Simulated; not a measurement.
## Fe: relaxation of cell and atoms with Slater exchange only

The system is Fe.

```
Fe
1.0
    -1.48050    1.48050    1.48050
     1.48050   -1.48050    1.48050
     1.48050    1.48050   -1.48050
Fe
1
Direct
  0.00000 0.00000 0.00000
```

The cell isn't the ideal one: volume scaled by 1.08.

| Quantity | Value |
| --- | --- |
| Program | unnamed code |
| Task | relaxation of cell and atoms |
| Functional | Slater exchange only |
| Potentials or basis | all-electron LAPW, relativistic spinors |
| Basis error allowed | 0.001 eV/atom |
| k mesh | 10 × 10 × 10 |
| Occupations | fermi-dirac, width 0.025 eV |
| Spin | spin-orbit coupling, no magnetisation |

- Relaxed volume: 10.27 Å³/atom
- Relaxed cell: a = 2.372 Å, b = 2.372 Å, c = 2.372 Å, α = 109.47°, β = 109.47°, γ = 109.47°
- Space group after relaxing (to 0.05 Å): Im-3m (No. 229)
- Energy gained by relaxing: 411.3 meV/atom
- Ionic steps: 6
- Pressure after relaxing: 0.0 GPa

The path:
| step | energy change (eV) | largest force (eV/Å) | volume (Å³) |
| --- | --- | --- | --- |
| 1 | 0.0000 | 0.0000 | 12.98 |
| 2 | -0.3511 | 0.0000 | 11.17 |
| 3 | -0.3870 | 0.0000 | 9.77 |
| 4 | -0.4107 | 0.0000 | 10.35 |
| 5 | -0.4113 | 0.0000 | 10.27 |
| 6 | -0.4113 | 0.0000 | 10.27 |

Final structure:
```
CELL_PARAMETERS angstrom
-1.36952 1.36952 1.36952
1.36952 -1.36952 1.36952
1.36952 1.36952 -1.36952
ATOMIC_POSITIONS crystal
Fe 0.00000 0.00000 0.00000
```

Wall time 53 s on 2 threads of Arm Neoverse V1, on a shared host, peak memory 0.35 GiB.

Caveat: the run has no spin polarisation. Spin polarisation is off, so any magnetic state and its effect on volume and gap are missing.
